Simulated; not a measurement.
# InTe under changes of volume

One of the cells (29.218 Å³/atom); the others are scaled copies at fixed shape and fractional positions:

```
Te In
1.0
     0.00000    3.08000    3.08000
     3.08000    0.00000    3.08000
     3.08000    3.08000    0.00000
Te In
1 1
Direct
  0.50000 0.50000 0.50000
  0.00000 0.00000 0.00000
```

```yaml
Program: an electronic-structure code
Functional: HSE06
Potentials_or_basis: built-in PAW
Cutoff: "420 eV (not typed: the program's choice for these potentials)"
k_mesh: 4 × 4 × 4
Occupations: fermi-dirac, width 0.05 eV
Spin: no spin polarisation
```

```tsv
volume (Å³/atom)	energy over the lowest point (meV/atom)	pressure (GPa)
27.465	30.22	4.7
28.049	15.88	3.2
28.634	6.40	2.0
29.218	1.30	0.8
29.802	0.00	-0.1
30.387	2.17	-1.0
30.971	?	?
```

Problem. What does the run at 30.971 Å³/atom give?

Solution. Energy over the lowest point 7.41 meV/atom; pressure -1.8 GPa.

Worked out: A Birch-Murnaghan fit of order 3 (a polynomial in V^(-2/3)) to the other rows has its minimum at 29.72 Å³/atom with B0 = V·E''(V) = 49 GPa and B' = 5.0. It gives 7.36 meV/atom at 30.971 Å³/atom, against the run's 7.41, and -dE/dV = -1.8 GPa, against -1.8.

Energies are extrapolated to zero smearing.

Caveats: all runs use coarse meshes; the PAW data sets come from PBE, with cores solved anew for the run's functional, which leaves a small shift of forces and pressure; the thresholds are loose for stress.

Time and hardware: 7 timed runs behind this (HSE06 single point; inputs of 2 atoms) needed 9.8 to 15 s of wall time each (median 12 s), on one NVIDIA H100 GPU, with 2 threads of AMD EPYC 7R13 (Zen 3). The hosts were shared, so the times are rough. The program was a development build.
